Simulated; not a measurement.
# Hf₂N₂O (Cc), a sublattice moved along a line

These are results of an electronic-structure code, DFT PBEsol, scalar-relativistic, plane waves, PAW, not measurements. Cutoff 420 eV, Γ-centred 6×6×6 k-points, Gaussian smearing of 0.05 eV. Spin–orbit coupling is left out, which matters for the heavy elements here. No spin polarisation. Energies are free energies at this smearing, counted from the undisturbed cell; pressure is positive in compression.

Reference structure (relaxed at this level; it needn't be the usual structure):

```
CELL_PARAMETERS angstrom
4.65695 -2.74761 0.00292
4.65695 2.74761 0.00292
-3.19543 0.00000 4.84732
ATOMIC_POSITIONS crystal
Hf 0.67035 0.13432 0.42702
Hf 0.84969 0.37114 0.07080
Hf 0.13432 0.67035 0.92702
Hf 0.37114 0.84969 0.57080
N 0.04058 0.94903 0.73537
N 0.94903 0.04058 0.23537
N 0.54531 0.74574 0.25305
N 0.74574 0.54531 0.75305
O 0.25167 0.44218 0.26375
O 0.44218 0.25167 0.76375
```

Every O atom is moved by x along the Cartesian unit vector (-0.772, 0.443, -0.456); the cell and all other atoms stay fixed.

| x (Å) | ΔE (meV/cell) | force along x on the moved atoms (eV/Å) | pressure (GPa) | gap on the mesh (eV) |
| --- | --- | --- | --- | --- |
| -0.5000 | 3147.0 | 14.78 | 11.6 | 2.07 |
| -0.2500 | 703.9 | 5.76 | 2.2 | 2.24 |
| 0.0000 | 0.0 | 0.00 | 0.0 | 2.38 |
| 0.1250 | ? | -3.26 | ? | 2.38 |
| 0.3750 | 2265.1 | -14.99 | 10.7 | 2.30 |
| 0.5000 | 4788.9 | -26.31 | 19.4 | 2.20 |

Problem. Give the withheld values.

Solution. ΔE (meV/cell) at x (Å) = 0.1250: 194.7; pressure (GPa) at x (Å) = 0.1250: 1.5.

Cost: 6 runs of about 7.1 core-minutes in all, on Intel Xeon 6975P-C (Granite Rapids) (shared hosts).